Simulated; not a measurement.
Input for the program (plane-wave DFT, PAW):

```yaml
crystal:
  lattice:
    - [0.0, 3.41408196, 3.41408196]
    - [3.41408196, 0.0, 3.41408196]
    - [3.41408196, 3.41408196, 0.0]
  atoms:
    - { symbol: Li, position: [0.25, 0.25, 0.25] }
    - { symbol: Li, position: [0.75, 0.75, 0.75] }
    - { symbol: Li, position: [0.5, 0.5, 0.5] }
    - { symbol: Hg, position: [0.0, 0.0, 0.0] }
basis:
  ecutwfc: 420
kpoints:
  mp_grid: { grid: [12, 12, 12] }
hamiltonian:
  xc: pbe
scf:
  occupations: { method: gaussian, width: 0.1 }
output:
  forces: true
  stress: true
  eigenvalues: true
  populations: true
```

It can be run as
```bash
dft run input.yaml --threads 1 --pin off --backend cpu --events-out ev --progress --plain --runs-dir out  # memory cap (--max-ram) not shown
```

All numbers below come from DFT PBE, scalar-relativistic, plane waves, PAW.

From the run's log, abridged (iterations and final results):

```
SCF iter   1: F=—  HF=-14428.583042 eV  |F-HF|=—  |Δ(HF+E_count)|=         —  Δρ=5.97e-4  dr2=4.94e-4  ethr=1.77e-3  ⟨swp⟩=4.4  Hψ=5554  notcnv=0
SCF iter   2: F=—  HF=-14428.583301 eV  |F-HF|=—  |Δ(HF+E_count)|=   2.59e-4  Δρ=3.84e-4  dr2=2.32e-4  ethr=1.70e-6  ⟨swp⟩=2.0  Hψ=2396  notcnv=0
SCF iter   3: F=—  HF=-14428.583255 eV  |F-HF|=—  |Δ(HF+E_count)|=   4.60e-5  Δρ=1.08e-4  dr2=2.60e-5  ethr=8.00e-7  ⟨swp⟩=2.0  Hψ=1472  notcnv=0
SCF iter   4: F=—  HF=-14428.583240 eV  |F-HF|=—  |Δ(HF+E_count)|=   1.52e-5  Δρ=6.78e-5  dr2=3.64e-6  ethr=8.98e-8  ⟨swp⟩=2.0  Hψ=1864  notcnv=0
SCF iter   5: F=—  HF=-14428.583240 eV  |F-HF|=—  |Δ(HF+E_count)|=   1.47e-7  Δρ=2.58e-5  dr2=9.17e-7  ethr=1.26e-8  ⟨swp⟩=2.5  Hψ=2309  notcnv=0
SCF iter   6: F=-14428.583240 eV  HF=-14428.583240 eV  |F-HF|=1.87e-8  |Δ(HF+E_count)|=   1.87e-7  Δρ=6.50e-6  dr2=5.04e-8  ethr=3.45e-10  ⟨swp⟩=4.3  Hψ=5279  notcnv=0
SCF 1 converged in 6 iterations: F = -14428.583240 eV  dr2 = 5.04e-8
SCF converged after 6 iterations
Free energy (F): -14428.583240 eV
Harris-Foulkes:  -14428.583240 eV  (|F-HF|=1.87e-8)
Internal energy: -14428.575271 eV  (E = F + TS)
E sigma→0 (E₀):  -14428.579255 eV
Entropy (-TS):   -0.007969 eV (-1.992 meV/atom)
Fermi energy:    5.321418 eV
--- Per-component energies (eV) ---
  E_band       = -818.179929
  E_kinetic    = 666.821193
  E_local      = -4028.484941  (includes V_loc(G=0)·N_el)
  E_nonlocal   = -29.397248
  E_hartree    = 1676.885603
  E_xc         = -251.711791
  E_vxc        = -302.578246  (∫ρ·V_xc dr)
  E_paw        = -10006.442701  (= ΣΔE_a)
  E_vpaw       = -478.319130  (= ΣTr[D̂ρ^β])
  E_aug_tail   = 0.000978  (compensation charges beyond the density's cutoff)
  E_ewald      = -2456.246363
  E_smearing   = -0.007969  (= −TS)
--- Forces (eV/Å), atoms counted from 1 ---
  atom   1  Li     0.00000000     0.00000000     0.00000000
  atom   2  Li     0.00000000     0.00000000     0.00000000
  atom   3  Li     0.00000000     0.00000000     0.00000000
  atom   4  Hg     0.00000000     0.00000000     0.00000000
--- Stress (GPa, compression-positive) ---
       -2.490027       0.000000       0.000000
        0.000000      -2.490027       0.000000
        0.000000       0.000000      -2.490027
  P = ⅓ Tr σ = -2.4900 GPa (-24.900 kbar)
--- Band table (eV; the first three rows and the last of 72) ---
  k-point 0: bands = ["-109.7989", "-58.2112", "-58.2112", "-58.2112", "-41.4123", "-41.0647", "-41.0601", "-1.6868", "-1.6868", "-1.6868", "-1.5614", "-1.5614", "-0.7654", "8.2587", "8.2587", "8.2587", "9.5014", "9.5014", "9.5014"]
  k-point 1: bands = ["-109.7989", "-58.2112", "-58.2112", "-58.2112", "-41.4123", "-41.0646", "-41.0602", "-1.6847", "-1.6824", "-1.6824", "-1.5626", "-1.5626", "-0.7143", "7.3624", "8.0981", "8.0981", "9.5364", "9.7818", "9.7818"]
  k-point 2: bands = ["-109.7989", "-58.2113", "-58.2112", "-58.2112", "-41.4122", "-41.0644", "-41.0604", "-1.6800", "-1.6717", "-1.6717", "-1.5644", "-1.5644", "-0.5617", "6.1380", "7.8235", "7.8235", "9.4673", "9.9054", "9.9054"]
  k-point 71: bands = ["-109.7989", "-58.2113", "-58.2113", "-58.2113", "-41.4119", "-41.0625", "-41.0625", "-1.6313", "-1.6299", "-1.6299", "-1.5577", "-1.5530", "0.9479", "4.3026", "4.3026", "4.6092", "9.2328", "10.7754", "11.1789"]
--- Löwdin populations: 4 sites ---
  site symbol q [e]
     0     Li      2.9375
     1     Li      2.9375
     2     Li      2.8638
     3     Hg     19.5243
  spilling = 0.025406 (of n_electrons = 29.000000)
```

The calculation finished and met its thresholds.

Spin–orbit coupling is left out, which can shift energies with elements as heavy as these.

Timing: the PBE single point behind this (4 atoms in its input) took 4 s (wall time) on one thread (processor not recorded). The program was a development build.
